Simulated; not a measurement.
Runs of the program on LaBi. It takes space group Fm-3m (No. 225, cubic). Conventional cell: a = 6.565 Å, b = 6.565 Å, c = 6.565 Å, α = 90.00°, β = 90.00°, γ = 90.00°. Bi (site symmetry m-3m) has 6 La at 3.28 Å as nearest neighbours. La (site symmetry m-3m) has 6 Bi at 3.28 Å as nearest neighbours.

```csv
level,cutoff (eV),gap on the mesh (eV),pressure (GPa),relaxed volume (Å³/atom)
BLYP,420,none,0.0,39.16
r2SCAN,500,none,0.0,(a)
revPBE,420,none,0.0,37.75
PBE,420,none,0.0,(b)
PBEsol,420,none,0.0,35.25
RPBE,420,none,0.0,38.07
LDA,420,none,0.0,34.41
```

Alike in all rows: task relaxation of cell and atoms; potentials or basis built-in PAW; no spin polarisation; cell relaxed; k mesh 7 × 7 × 7; smearing fermi-dirac 0.05 eV.

Task: Estimate the missing entries.

Result: (a) 36.95; (b) 36.94.

Caveats: the plane-wave basis is chosen anew once the cell has moved, so the energies of steps on either side of that aren't comparable; spin-orbit coupling is left out, which moves the levels of the heavy elements; the PAW data sets come from PBE, with cores solved anew for the run's functional, which leaves a small shift of forces and pressure (some runs); the magnetic or orbital state may not be the lowest (some runs).

A k mesh can miss the band edges, and the runs leave out spin-orbit coupling on Bi, La.

A gap of «none» marks a metal or a gap under the smearing width.

Wall times with 2 atoms in the input: LDA cell relaxation, 1.4 s; PBEsol cell relaxation, 1.5 s; revPBE cell relaxation, 1.9 s; RPBE cell relaxation, 1.9 s; PBE cell relaxation, 1.9 s; BLYP cell relaxation, 2 s; r2SCAN cell relaxation, 4.1 s. They ran on 2 threads of AMD EPYC 9R45 (Zen 5). The times give a sense of scale, and aren't a controlled comparison. The hosts were shared, so the times are rough. The program was a development build.
